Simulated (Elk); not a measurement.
# PbS (Galena) (Fm-3m) in Elk: further runs

Runs on PbS (Galena). Level: TB-mBJ. Tasks: band structure.

All numbers are computed with Elk 11.2.3 (patched build); they aren't measurements. Logs are shortened: lines on timing, memory, paths and dates and some standing lists are left out, and cuts for length are marked.

## 1. The structure

It takes space group Fm-3m (No. 225, cubic). The conventional cell has a = 5.931 Å, b = 5.931 Å, c = 5.931 Å, α = 90.00°, β = 90.00°, γ = 90.00°. Pb (site symmetry m-3m) is surrounded by 6 S at 2.97 Å. S (site symmetry m-3m) is surrounded by 6 Pb at 2.97 Å.

## 2. Band structure, TB-mBJ

Contents of elk.in:

```
tasks
  0
  21

xctype
  100 208 12

rgkmax
  8.0

gmaxvr
  14.0

lmaxapw
  9

lmaxo
  8

nrmtscf
  1.5

nempty
  8

epsengy
  1e-05

maxscl
  80

stype
  3

swidth
  0.001837466

metagga
  .true.

plot1d
  10 80
  0.0 0.0 0.0
  0.5 0.0 0.5
  0.5 0.25 0.75
  0.375 0.375 0.75
  0.0 0.0 0.0
  0.5 0.5 0.5
  0.625 0.25 0.625
  0.5 0.25 0.75
  0.5 0.5 0.5
  0.375 0.375 0.75

sppath
  './'

avec
  0.00000000000 5.60445525411 5.60445525411
  5.60445525411 0.00000000000 5.60445525411
  5.60445525411 5.60445525411 0.00000000000

atoms
  2
  'Pb.in'
  1
  0.0000000000 0.0000000000 0.0000000000   0.000 0.000 0.000
  'S.in'
  1
  0.5000000000 0.5000000000 0.5000000000   0.000 0.000 0.000

ngridk
  8 8 8
```

Contents of Pb.in:

```
 'Pb'                                       : spsymb
 'lead'                                     : spname
  -82.0000                                  : spzn
   377702.4943                              : spmass
  0.220863E-06    2.8000    53.2955    700    : rminsp, rmt, rmaxsp, nrmt
  24                                        : nstsp
   1   0   1   2.00000  T                   : nsp, lsp, ksp, occsp, spcore
   2   0   1   2.00000  T
   2   1   1   2.00000  T
   2   1   2   4.00000  T
   3   0   1   2.00000  T
   3   1   1   2.00000  T
   3   1   2   4.00000  T
   3   2   2   4.00000  T
   3   2   3   6.00000  T
   4   0   1   2.00000  T
   4   1   1   2.00000  T
   4   1   2   4.00000  T
   4   2   2   4.00000  T
   4   2   3   6.00000  T
   4   3   3   6.00000  T
   4   3   4   8.00000  T
   5   0   1   2.00000  T
   5   1   1   2.00000  T
   5   1   2   4.00000  T
   5   2   2   4.00000  F
   5   2   3   6.00000  F
   6   0   1   2.00000  F
   6   1   1   1.00000  F
   6   1   2   1.00000  F
   1                                        : apword
    0.1500   0  F                           : apwe0, apwdm, apwve
   0                                        : nlx
   5                                        : nlorb
   0   2                                    : lorbl, lorbord
    0.1500   0  F                           : lorbe0, lorbdm, lorbve
    0.1500   1  F
   1   2                                    : lorbl, lorbord
    0.1500   0  F                           : lorbe0, lorbdm, lorbve
    0.1500   1  F
   2   2                                    : lorbl, lorbord
    0.1500   0  F                           : lorbe0, lorbdm, lorbve
    0.1500   1  F
   2   2                                    : lorbl, lorbord
    0.1500   0  F                           : lorbe0, lorbdm, lorbve
   -0.7322   0  T
   0   2                                    : lorbl, lorbord
    0.1500   0  F                           : lorbe0, lorbdm, lorbve
   -0.4439   0  T
```

Contents of S.in:

```
 'S'                                        : spsymb
 'sulphur'                                  : spname
  -16.0000                                  : spzn
   58450.91931                              : spmass
  0.500000E-06    2.2000    35.5775    400    : rminsp, rmt, rmaxsp, nrmt
   7                                        : nstsp
   1   0   1   2.00000  T                   : nsp, lsp, ksp, occsp, spcore
   2   0   1   2.00000  T
   2   1   1   2.00000  T
   2   1   2   4.00000  T
   3   0   1   2.00000  F
   3   1   1   2.00000  F
   3   1   2   2.00000  F
   1                                        : apword
    0.1500   0  F                           : apwe0, apwdm, apwve
   0                                        : nlx
  4    : nlorb
   0   2                                    : lorbl, lorbord
    0.1500   0  F                           : lorbe0, lorbdm, lorbve
    0.1500   1  F
   1   2                                    : lorbl, lorbord
    0.1500   0  F                           : lorbe0, lorbdm, lorbve
    0.1500   1  F
   0   2                                    : lorbl, lorbord
    0.1500   0  F                           : lorbe0, lorbdm, lorbve
   -0.6346   0  T
   2   2
    0.3000   0  F
    0.3000   1  F
```

Potentials or basis: APW+lo.

Started as:

```sh
$ OMP_NUM_THREADS=4 elk
```

INFO.OUT:

```text
┌─────────────────────────┐
│ Elk code version 11.2.3 │
└─────────────────────────┘

All units are atomic (Hartree, Bohr, etc.)

┌─────────────────────────────────────────────────┐
│ Ground-state run starting from atomic densities │
└─────────────────────────────────────────────────┘

Lattice vectors :
   0.000000000       5.604455254       5.604455254
   5.604455254       0.000000000       5.604455254
   5.604455254       5.604455254       0.000000000

Reciprocal lattice vectors :
 -0.5605527230      0.5605527230      0.5605527230
  0.5605527230     -0.5605527230      0.5605527230
  0.5605527230      0.5605527230     -0.5605527230

Unit cell volume      :    352.0709677
Brillouin zone volume :   0.7045460608

Muffin-tin inner radius fraction :   0.1000000000E-01

Nuclei treated as point charges

Species : 1 (Pb)
 parameters loaded from : Pb.in
 name : lead
 nuclear charge    :   -82.00000000
 electronic charge :    82.00000000
 atomic mass :    377702.4943
 muffin-tin radius :    2.800000000
 number of radial points in muffin-tin :   2097
 inner part over the whole radius :   0.9973781724E-02
 number on inner part of muffin-tin    :   1389
 approximate nuclear radius :   0.1047603524E-03
 number of mesh points to nuclear radius :    531
 atomic positions (lattice), magnetic fields (Cartesian) :
  1 :   0.00000000  0.00000000  0.00000000    0.00000000  0.00000000  0.00000000

Species : 2 (S)
 parameters loaded from : S.in
 name : sulphur
 nuclear charge    :   -16.00000000
 electronic charge :    16.00000000
 atomic mass :    58450.91931
 muffin-tin radius :    2.200000000
 number of radial points in muffin-tin :   1197
 inner part over the whole radius :   0.9891773483E-02
 number on inner part of muffin-tin    :    785
 approximate nuclear radius :   0.6195814986E-04
 number of mesh points to nuclear radius :    262
 atomic positions (lattice), magnetic fields (Cartesian) :
  1 :   0.50000000  0.50000000  0.50000000    0.00000000  0.00000000  0.00000000

Total number of atoms per unit cell :    2
Total muffin-tin volume :    136.5545607
 ratio of muffin-tin to unit cell volume :   0.3878608951

Spin treatment :
 spin-unpolarised

Number of Bravais lattice symmetries :   48
Number of crystal symmetries         :   48
Crystal has inversion symmetry
Real symmetric eigensolver will be used

k-point grid :      8     8     8
k-point offset :    0.000000000       0.000000000       0.000000000
k-point set is reduced with full crystal symmetry group
Total number of k-points :       29

Muffin-tin radius times maximum |G+k| :    8.000000000
 using average radius
Maximum |G+k| for APW functions       :    3.200000000
Maximum (1/2)|G+k|²                   :    5.120000000
Maximum |G| for potential and density :    16.00000000
Constant for pseudocharge density :   11
 order of it for each species :   18  18
 order of it for pair densities of each species (exact exchange by exxq0 0: 20) :   16  10
Radial integration step length :    1

G-vector grid sizes :     42    42    42
Number of G-vectors :    24309

Maximum angular momentum used for
 APW functions            :    9
 outer part of muffin-tin :    8
 inner part of muffin-tin :    2

Total nuclear charge    :   -98.00000000
Total core charge       :    78.00000000
Total valence charge    :    20.00000000
Total excess charge     :    0.000000000
Total electronic charge :    98.00000000

Effective Wigner radius, rₛ :   0.9501055237

Number of empty states         :     16
Total number of valence states :     27
Total number of core states    :     78

Third-order local-orbitals added for an l without core states : T
Total number of local-orbitals :     30

Using Libxc version 7.0.0
Exchange-correlation functional :    100   208    12
 mgga_x_tb09; lda_c_pw
 gradient requirement :    6
 meta-GGA
 potential-only functional

Smearing type :    3
[... 16 lines left out ...]

Energies :
 Fermi                       :    -0.46879750196225
 sum of occupied eigenvalues :     -13655.957263228
 electron kinetic            :      25354.106778793
 core electron kinetic       :      25152.271977478
 Coulomb                     :     -46250.019016117
 Coulomb potential           :     -37597.271749170
 nuclear-nuclear             :     -1555.0929923803
 electron-nuclear            :     -51812.395408969
 Madelung                    :     -27451.383141532
 xc potential                :     -1412.7922928519
 exchange                    :      0.0000000000000
 correlation                 :      0.0000000000000
 electron entropic           :    -0.43296495494493E-11
 total energy                :     -20895.912237324

Density of states at Fermi energy :   0.5442370927E-07
 (states/Hartree/unit cell)

Estimated indirect band gap :   0.1454081273
 from k-point 5 to k-point 5
Estimated direct band gap   :   0.1454081273
 at k-point 5

Charges :
 core                        :    78.00000000
 valence                     :    20.00000000
 interstitial                :    1.471872651
 muffin-tins (core leakage)
  species : 1 (Pb)
   atom 1                    :    80.18912132     (  0.2325900380E-03)
  species : 2 (S)
   atom 1                    :    16.33900603     (  0.1471526015E-04)
 total in muffin-tins        :    96.52812735
 total calculated charge     :    97.99969204
 total charge                :    98.00000000
 error                       :   0.3079614500E-03

Tran-Blaha '09 constant c :    1.447832036

┌─────────────────┐
│ Loop number : 2 │
└─────────────────┘

Energies :
 Fermi                       :    -0.45905444414623
 sum of occupied eigenvalues :     -13648.599509446
 electron kinetic            :      25119.141810701
 core electron kinetic       :      24928.258871240
 Coulomb                     :     -46241.818341520
 Coulomb potential           :     -37595.222998921
 nuclear-nuclear             :     -1555.0929923803
 electron-nuclear            :     -51798.034919994
 Madelung                    :     -27444.206842060
 xc potential                :     -1172.5183212261
 exchange                    :      0.0000000000000
 correlation                 :      0.0000000000000
 electron entropic           :    -0.43137046826042E-11
 total energy                :     -21122.676530819

Density of states at Fermi energy :   0.5442290104E-07
 (states/Hartree/unit cell)

Estimated indirect band gap :   0.1433122163
 from k-point 5 to k-point 5
Estimated direct band gap   :   0.1433122163
 at k-point 5

Charges :
 core                        :    78.00000000
 valence                     :    20.00000000
 interstitial                :    1.498320453
 muffin-tins (core leakage)
  species : 1 (Pb)
   atom 1                    :    80.19507651     (  0.2396172941E-03)
  species : 2 (S)
   atom 1                    :    16.30660304     (  0.1503480649E-04)
 total in muffin-tins        :    96.50167955
 total calculated charge     :    97.99968441
 total charge                :    98.00000000
 error                       :   0.3155874068E-03

Tran-Blaha '09 constant c :    1.443545694

RMS change in Kohn-Sham potential (target) :    2261.329379     (   1000000.000    )
Absolute change in total energy (target)   :    226.7642935     (  0.1000000000E-05)

[... 50 loops left out; their totals and residuals stand in TOTENERGY.OUT and RMSDVS.OUT ...]

┌──────────────────┐
│ Loop number : 53 │
└──────────────────┘

Energies :
 Fermi                       :     0.22804392289510
 sum of occupied eigenvalues :     -13188.819807101
 electron kinetic            :      24790.236995530
 core electron kinetic       :      24648.713328951
 Coulomb                     :     -45701.778927194
 Coulomb potential           :     -37411.734918936
 nuclear-nuclear             :     -1555.0929923803
 electron-nuclear            :     -50903.554041691
 Madelung                    :     -26995.911467726
 xc potential                :     -567.32188369464
 exchange                    :      0.0000000000000
 correlation                 :      0.0000000000000
 electron entropic           :    -0.27472889586166E-07
 total energy                :     -20911.541931692

Density of states at Fermi energy :   0.7363299373E-03
 (states/Hartree/unit cell)

Estimated indirect band gap :   0.3692442356E-01
 from k-point 5 to k-point 5
Estimated direct band gap   :   0.3692442356E-01
 at k-point 5

Charges :
 core                        :    78.00000000
 valence                     :    20.00000000
 interstitial                :    3.299373722
 muffin-tins (core leakage)
  species : 1 (Pb)
   atom 1                    :    80.13233140     (  0.1111390432E-02)
  species : 2 (S)
   atom 1                    :    14.56829488     (  0.6418335174E-04)
 total in muffin-tins        :    94.70062628
 total calculated charge     :    97.99874576
 total charge                :    98.00000000
 error                       :   0.1254238385E-02

Tran-Blaha '09 constant c :    1.250673944

RMS change in Kohn-Sham potential (target) :   0.8752277127E-02 (   1000000.000    )
Absolute change in total energy (target)   :   0.1331172825E-06 (  0.1000000000E-05)

Convergence targets achieved

┌──────────────────┐
│ Loop number : 54 │
└──────────────────┘

Energies :
 Fermi                       :     0.22804392522885
 sum of occupied eigenvalues :     -13188.819805845
 electron kinetic            :      24790.236992325
 core electron kinetic       :      24648.713325790
 Coulomb                     :     -45701.778924548
 Coulomb potential           :     -37411.734916473
 nuclear-nuclear             :     -1555.0929923803
 electron-nuclear            :     -50903.554038893
 Madelung                    :     -26995.911466312
 xc potential                :     -567.32188169638
 exchange                    :      0.0000000000000
 correlation                 :      0.0000000000000
 electron entropic           :    -0.27472886620116E-07
 total energy                :     -20911.541932251

Density of states at Fermi energy :   0.7363298499E-03
 (states/Hartree/unit cell)

Estimated indirect band gap :   0.3692442399E-01
 from k-point 5 to k-point 5
Estimated direct band gap   :   0.3692442399E-01
 at k-point 5

Charges :
 core                        :    78.00000000
 valence                     :    20.00000000
 interstitial                :    3.299373725
 muffin-tins (core leakage)
  species : 1 (Pb)
   atom 1                    :    80.13233139     (  0.1111390428E-02)
  species : 2 (S)
   atom 1                    :    14.56829488     (  0.6418335076E-04)
 total in muffin-tins        :    94.70062627
 total calculated charge     :    97.99874576
 total charge                :    98.00000000
 error                       :   0.1254238381E-02

Tran-Blaha '09 constant c :    1.250673944

┌──────────────────────────────┐
│ Self-consistent loop stopped │
└──────────────────────────────┘

Warning : core states of species 1 leak from the muffin-tin :   0.1111390428E-02

Wrote STATE.OUT
```

Run time: 2.3 min. Hardware: 4 threads of Arm Neoverse V2, shared host; peak memory 0.34 GiB.

What came out:

* Band gap on the k mesh: 1.00 eV, direct
* Band gap along the path: 1.00 eV, direct

Levels at the corners of the path, in eV from the valence-band top:
| point | band 6 | band 7 | band 8 | band 9 | band 10 | band 11 | band 12 | band 13 | band 14 | band 15 |
| --- | --- | --- | --- | --- | --- | --- | --- | --- | --- | --- |
| Γ | -13.66 | -5.64 | -2.39 | -2.39 | -2.39 | 5.72 | 5.72 | 5.72 | 6.90 | 6.90 |
| X | -12.13 | -6.81 | -5.12 | -3.54 | -3.54 | 4.34 | 6.08 | 6.16 | 6.16 | 10.75 |
| W | -12.11 | -7.60 | -4.41 | -4.41 | -1.20 | 2.65 | 5.09 | 5.09 | 8.57 | 8.57 |
| K | -12.15 | -7.64 | -4.73 | -3.06 | -2.45 | 3.75 | 4.44 | 5.50 | 6.68 | 10.34 |
| Γ | -13.66 | -5.64 | -2.39 | -2.39 | -2.39 | 5.72 | 5.72 | 5.72 | 6.90 | 6.90 |
| L | -12.54 | -8.55 | -2.04 | -2.04 | 0.00 | 1.00 | 2.33 | 2.33 | 9.54 | 10.11 |
| U | -12.15 | -7.64 | -4.73 | -3.06 | -2.45 | 3.75 | 4.44 | 5.50 | 6.68 | 10.34 |
| W | -12.11 | -7.60 | -4.41 | -4.41 | -1.20 | 2.65 | 5.09 | 5.09 | 8.57 | 8.57 |
| L | -12.54 | -8.55 | -2.04 | -2.04 | 0.00 | 1.00 | 2.33 | 2.33 | 9.54 | 10.11 |
| K | -12.15 | -7.64 | -4.73 | -3.06 | -2.45 | 3.75 | 4.44 | 5.50 | 6.68 | 10.34 |

Caveat: this is a model potential without an energy functional, so only levels have meaning; spin-orbit coupling is left out, which as a rule narrows the gap of such compounds by several tenths of an eV; some core charge leaks from the spheres.

## 3. Band structure, TB-mBJ, spin-orbit coupling, no magnetisation

Edit elk.in of step 2 so:

```diff
@@ -23,3 +23,3 @@
 nempty
-  8
+  12
 
@@ -36,2 +36,8 @@
   0.001837466
+
+spinorb
+  .true.
+
+cmagz
+  .true.
```

Pb.in is that of step 2.

S.in is that of step 2.

Potentials or basis: APW+lo.

Started as:

```sh
$ OMP_NUM_THREADS=4 elk
```

Wall time 8.4 min (4 threads of Arm Neoverse V2, shared host); peak memory 0.76 GiB.

Results (log left out):

| Property | Result |
| --- | --- |
| Band gap on the k mesh | 0.66 eV, direct |
| Band gap along the path | 0.66 eV, direct |

Levels at the corners of the path, in eV from the valence-band top:
| point | band 18 | band 19 | band 20 | band 21 | band 22 | band 23 |
| --- | --- | --- | --- | --- | --- | --- |
| Γ | -2.32 | -2.32 | -2.32 | 4.30 | 4.30 | 6.45 |
| X | -3.67 | -3.42 | -3.42 | 4.36 | 4.36 | 5.16 |
| W | -4.31 | -1.20 | -1.20 | 2.49 | 2.49 | 4.98 |
| K | -3.09 | -2.45 | -2.45 | 3.46 | 3.46 | 4.51 |
| Γ | -2.32 | -2.32 | -2.32 | 4.30 | 4.30 | 6.45 |
| L | -2.03 | 0.00 | 0.00 | 0.66 | 0.66 | 2.08 |
| U | -3.09 | -2.45 | -2.45 | 3.46 | 3.46 | 4.51 |
| W | -4.31 | -1.20 | -1.20 | 2.49 | 2.49 | 4.98 |
| L | -2.03 | 0.00 | 0.00 | 0.66 | 0.66 | 2.08 |
| K | -3.09 | -2.45 | -2.45 | 3.46 | 3.46 | 4.51 |

Caveat: this is a model potential without an energy functional, so only levels have meaning; spin-orbit coupling enters by a second variation, which tends to give splittings of heavy p shells too low and no reliable volumes; some core charge leaks from the spheres.
